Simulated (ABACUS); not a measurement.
# Th (Im-3m) in ABACUS: convergence with radial spacing of the orbitals

Aim: find how far radial spacing of the orbitals must go before the results for Th settle, at PBE. This setting moves, with any that are tied to it; all else stays.

All numbers are computed with ABACUS 3.10.1; they aren't measurements. Logs are shortened: lines on timing, memory, paths and dates and some standing lists are left out, and cuts for length are marked.

**1. The structure**

The structure is cubic, space group Im-3m (No. 229). Conventional cell: a = 4.110 Å, b = 4.110 Å, c = 4.110 Å, α = 90.00°, β = 90.00°, γ = 90.00°. Th (site symmetry m-3m) has 8 Th at 3.56 Å as nearest neighbours.

This isn't the form of Th at room conditions, which is fcc.

**2. With radial spacing of the orbitals 0.08 bohr**

File INPUT:

```
INPUT_PARAMETERS
suffix              Th
calculation         scf
basis_type          lcao
pseudo_dir          ./
orbital_dir         ./
symmetry            1
dft_functional      pbe
ecutwfc             100
pseudo_rcut         7
nspin               1
nbands              15
ks_solver           genelpa
smearing_method     mv
smearing_sigma      0.00734986
scf_thr             1e-07
scf_nmax            100
mixing_type         broyden
mixing_beta         0.7
cal_force           1
cal_stress          1
out_mul             1
lcao_dr             0.08
```

File STRU:

```
ATOMIC_SPECIES
Th 232.0377 Th.upf

NUMERICAL_ORBITAL
Th_confined-atom_8au_4s3p4d3f.orb

LATTICE_CONSTANT
1.8897261246

LATTICE_VECTORS
-2.0550000000 2.0550000000 2.0550000000
2.0550000000 -2.0550000000 2.0550000000
2.0550000000 2.0550000000 -2.0550000000

ATOMIC_POSITIONS
Direct

Th
0.0
1
0.0000000000 0.0000000000 0.0000000000 1 1 1
```

File KPT:

```
K_POINTS
0
Gamma
8 8 8 0 0 0
```

Potentials or basis: PseudoDojo NC SR 0.4.1 PBE standard, unnamed-code NC actinides, TZDP LCAO (the cutoffs set its grid).

Command:

```console
> OMP_NUM_THREADS=1 mpirun -np 4 abacus > log
```

running log:

```text
[... set-up lines left out ...]
 LCAO ALGORITHM --------------- ION=   1  ELEC=   1--------------------------------

 Density error is 0.0280185208976
----------------------------------------------------------
     Energy           Rydberg                 eV
----------------------------------------------------------
 E_KohnSham     -346.9104957096      -4719.9594376550
 E_Harris       -349.6295024152      -4756.9534217514
 E_Fermi        1.2982219838         17.6632162481
----------------------------------------------------------

 LCAO ALGORITHM --------------- ION=   1  ELEC=   2--------------------------------

 Density error is 0.00504627491668
----------------------------------------------------------
     Energy           Rydberg                 eV
----------------------------------------------------------
 E_KohnSham     -346.9181806718      -4720.0639969298
 E_Harris       -346.7132933943      -4717.2763625086
 E_Fermi        1.2786784076         17.3973122526
----------------------------------------------------------

 LCAO ALGORITHM --------------- ION=   1  ELEC=   3--------------------------------

 Density error is 0.00180416630049
----------------------------------------------------------
     Energy           Rydberg                 eV
----------------------------------------------------------
 E_KohnSham     -346.9182363983      -4720.0647551282
 E_Harris       -346.9360489917      -4720.3071078948
 E_Fermi        1.2799741080         17.4149411617
----------------------------------------------------------

 LCAO ALGORITHM --------------- ION=   1  ELEC=   4--------------------------------

 Density error is 0.000144599386078
----------------------------------------------------------
     Energy           Rydberg                 eV
----------------------------------------------------------
 E_KohnSham     -346.9182373613      -4720.0647682296
 E_Harris       -346.9121797451      -4719.9823501332
 E_Fermi        1.2796098573         17.4099852758
----------------------------------------------------------

 LCAO ALGORITHM --------------- ION=   1  ELEC=   5--------------------------------

 Density error is 3.3070566071e-05
----------------------------------------------------------
     Energy           Rydberg                 eV
----------------------------------------------------------
 E_KohnSham     -346.9182374199      -4720.0647690279
 E_Harris       -346.9214817389      -4720.1089102515
 E_Fermi        1.2796766876         17.4108945488
----------------------------------------------------------

 LCAO ALGORITHM --------------- ION=   1  ELEC=   6--------------------------------

 Density error is 3.44337343986e-06
----------------------------------------------------------
     Energy           Rydberg                 eV
----------------------------------------------------------
 E_KohnSham     -346.9182374280      -4720.0647691381
 E_Harris       -346.9185786401      -4720.0694115660
 E_Fermi        1.2796559703         17.4106126754
----------------------------------------------------------

 LCAO ALGORITHM --------------- ION=   1  ELEC=   7--------------------------------

 Density error is 7.230249094e-08
----------------------------------------------------------
     Energy           Rydberg                 eV
----------------------------------------------------------
 E_KohnSham     -346.9182374282      -4720.0647691403
 E_KS(sigma->0) -346.9182210925      -4720.0645468819
 E_Harris       -346.9182326049      -4720.0647035162
 E_band         -47.4593723374       -645.7178872927
 E_one_elec     -158.3610526259      -2154.6126569894
 E_Hartree      74.1780272087        1009.2438364375
 E_xc           -35.9500423994       -489.1254199736
 E_Ewald        -226.7851369403      -3085.5700840980
 E_entropy(-TS) -0.0000326714        -0.0004445167
 E_descf        0.0000000000         0.0000000000
 E_exx          0.0000000000         0.0000000000
 E_Fermi        1.2796533993         17.4105776950
----------------------------------------------------------

 charge density convergence is achieved
 final etot is -4720.0647691 eV
 EFERMI = 17.410577695 eV

 STATE ENERGY(eV) AND OCCUPATIONS    NSPIN == 1
 1/29 kpoint (Cartesian) = 0.0000 0.0000 0.0000 (1001 pws)
       1       -66.5882     0.00390625
       2       -66.5882     0.00390625
       3       -66.5764     0.00390625
       4       -66.5764     0.00390625
       5       -66.5764     0.00390625
       6       -22.3048     0.00390625
       7       0.831102     0.00390625
       8       0.831102     0.00390625
       9       0.831102     0.00390625
      10        12.7263     0.00390625
      11        18.4378        0.00000
      12        18.4378        0.00000
      13        18.4378        0.00000
      14        18.6734        0.00000
      15        18.6734        0.00000

 2/29 kpoint (Cartesian) = 0.030414 -0.030414 0.0000 (1002 pws)
       1       -66.5883      0.0468750
       2       -66.5883      0.0468750
       3       -66.5764      0.0468750
       4       -66.5763      0.0468750
       5       -66.5762      0.0468750
       6       -22.2792      0.0468750
       7       0.498418      0.0468750
       8       0.735795      0.0468750
       9       0.826753      0.0468750
      10        13.3437      0.0468750
      11        17.7602    4.63026e-10
      12        17.8437    2.01048e-13
      13        18.4158        0.00000
      14        18.8262        0.00000
      15        19.1414        0.00000

 3/29 kpoint (Cartesian) = 0.060827 -0.060827 0.0000 (992 pws)
       1       -66.5883      0.0468750
       2       -66.5883      0.0468750
       3       -66.5764      0.0468750
       4       -66.5761      0.0468750
       5       -66.5757      0.0468750
       6       -22.2168      0.0468750
       7      -0.214908      0.0468750
       8       0.514373      0.0468750
       9       0.815852      0.0468750
      10        14.4921      0.0468750
      11        17.2199      0.0492055
      12        17.4705     0.00490888
      13        18.4056        0.00000
      14        19.0721        0.00000
      15        19.3386        0.00000

 4/29 kpoint (Cartesian) = 0.091241 -0.091241 0.0000 (990 pws)
       1       -66.5884      0.0468750
       2       -66.5884      0.0468750
       3       -66.5765      0.0468750
       4       -66.5759      0.0468750
       5       -66.5752      0.0468750
       6       -22.1532      0.0468750
       7      -0.837242      0.0468750
       8       0.304131      0.0468750
       9       0.804375      0.0468750
      10        14.7079      0.0468750
      11        16.7945      0.0468750
      12        18.4458        0.00000
      13        18.4486        0.00000
      14        19.2234        0.00000
      15        19.5595        0.00000

 5/29 kpoint (Cartesian) = 0.12165 0.12165 0.24331 (981 pws)
       1       -66.5884      0.0234375
       2       -66.5884      0.0234375
       3       -66.5765      0.0234375
       4       -66.5758      0.0234375
       5       -66.5750      0.0234375
       6       -22.1266      0.0234375
       7       -1.07517      0.0234375
       8       0.220000      0.0234375
       9       0.799463      0.0234375
      10        14.6044      0.0234375
      11        16.6447      0.0234375
      12        18.4782        0.00000
      13        18.8156        0.00000
      14        19.2722        0.00000
      15        19.9290        0.00000

 6/29 kpoint (Cartesian) = 0.060827 -0.030414 -0.030414 (993 pws)
       1       -66.5883      0.0937500
       2       -66.5883      0.0937500
       3       -66.5764      0.0937500
       4       -66.5762      0.0937500
       5       -66.5758      0.0937500
       6       -22.2352      0.0937500
       7     0.00578302      0.0937500
       8       0.617065      0.0937500
       9       0.750638      0.0937500
      10        14.3176      0.0937500
      11        17.2408       0.100213
      12        17.4221      0.0304825
      13        18.4488        0.00000
      14        19.0422        0.00000
      15        19.3722        0.00000

[... levels at 23 further k points ...]

 correction force for each atom along direction 1 is -1.25699e-14
 correction force for each atom along direction 2 is -7.00432e-14
 correction force for each atom along direction 3 is -1.69158e-13
------------------------------------------------------------------------------------------
 TOTAL-FORCE (eV/Angstrom)
------------------------------------------------------------------------------------------
                       Th1         0.0000000000         0.0000000000         0.0000000000
------------------------------------------------------------------------------------------

----------------------------------------------------------------
 TOTAL-STRESS (KBAR)
----------------------------------------------------------------
       -39.7117949955         0.0000000000         0.0000000000
         0.0000000000       -39.7117949955         0.0000000000
         0.0000000000         0.0000000000       -39.7117949955
----------------------------------------------------------------
 TOTAL-PRESSURE: -39.711795 KBAR

 --------------------------------------------
 !FINAL_ETOT_IS -4720.0647691402791679 eV
 --------------------------------------------
```

Run time: 16 s. Hardware: 4 MPI ranks of Intel Xeon Platinum 8375C at 2.90GHz (Ice Lake), shared host; peak memory 0.48 GiB.

Results:

```yaml
Free_energy: -4720.0648 eV
Pressure: -4.0 GPa
Band_gap_on_the_k_mesh: none (metal or under the smearing width)
```

**3. With radial spacing of the orbitals 0.04 bohr**

INPUT, as its differences from that of step 2:

```diff
@@ -22,2 +22,2 @@
 out_mul             1
-lcao_dr             0.08
+lcao_dr             0.04
```

STRU is that of step 2.

KPT is that of step 2.

Potentials or basis: PseudoDojo NC SR 0.4.1 PBE standard, unnamed-code NC actinides, TZDP LCAO (the cutoffs set its grid).

Command:

```console
> OMP_NUM_THREADS=1 mpirun -np 4 abacus > log
```

Wall time 14 s (4 MPI ranks of Intel Xeon Platinum 8375C at 2.90GHz (Ice Lake), shared host); peak memory 0.48 GiB.

What came out:

```
Free energy            : -4720.0648 eV
Pressure               : -4.0 GPa
Band gap on the k mesh : none (metal or under the smearing width)
```

**4. With radial spacing of the orbitals 0.02 bohr**

INPUT, as its differences from that of step 3:

```diff
@@ -22,2 +22,2 @@
 out_mul             1
-lcao_dr             0.04
+lcao_dr             0.02
```

STRU is that of step 3.

KPT is that of step 3.

Command:

```console
> OMP_NUM_THREADS=1 mpirun -np 4 abacus > log
```

It took 16 s on 4 MPI ranks of Intel Xeon Platinum 8375C at 2.90GHz (Ice Lake), shared host; peak memory 0.48 GiB.

Results (log left out):

```yaml
Free_energy: -4720.0648 eV
Pressure: -4.0 GPa
Band_gap_on_the_k_mesh: none (metal or under the smearing width)
```

**5. With radial spacing of the orbitals 0.01 bohr**

INPUT, as its differences from that of step 4:

```diff
@@ -22,2 +22,2 @@
 out_mul             1
-lcao_dr             0.02
+lcao_dr             0.01
```

STRU is that of step 4.

KPT is that of step 4.

Command:

```console
> OMP_NUM_THREADS=1 mpirun -np 4 abacus > log
```

Run time: 15 s. Hardware: 4 MPI ranks of Intel Xeon Platinum 8375C at 2.90GHz (Ice Lake), shared host; peak memory 0.48 GiB.

The run converged. Its results:

```yaml
Free_energy: -4720.0648 eV
Pressure: -4.0 GPa
Band_gap_on_the_k_mesh: none (metal or under the smearing width)
```

**6. With radial spacing of the orbitals 0.005 bohr**

INPUT, as its differences from that of step 5:

```diff
@@ -22,2 +22,2 @@
 out_mul             1
-lcao_dr             0.01
+lcao_dr             0.005
```

STRU is that of step 5.

KPT is that of step 5.

Potentials or basis: PseudoDojo NC SR 0.4.1 PBE standard, unnamed-code NC actinides, TZDP LCAO (the cutoffs set its grid).

Command:

```console
> OMP_NUM_THREADS=1 mpirun -np 4 abacus > log
```

Run time: 14 s. Hardware: 4 MPI ranks of Intel Xeon Platinum 8375C at 2.90GHz (Ice Lake), shared host; peak memory 0.48 GiB.

The run converged. Its results:

| Item | Value |
| --- | --- |
| Free energy | -4720.0648 eV |
| Pressure | -4.0 GPa |
| Band gap on the k mesh | none (metal or under the smearing width) |

**7. The series at a glance**

```tsv
radial spacing of the orbitals	energy less the tightest run, at zero smearing (meV/atom)	SCF cycles	CPU time (s)
0.08 bohr	0.00	7	63
0.04 bohr	0.00	7	56
0.02 bohr	0.00	7	62
0.01 bohr	0.00	7	58
0.005 bohr	0.00	7	57
```

Against the tightest run, the energy stays within 1 meV/atom from 0.08 bohr on. The tightest run that finished is the yardstick and may itself not be fully converged.

Caveats: the atomic orbitals were generated for these runs and aren't a published set; spin-orbit coupling is left out, which moves the levels of the heavy elements; the basis of atomic orbitals isn't converged, which shifts pressures, moduli and gaps.
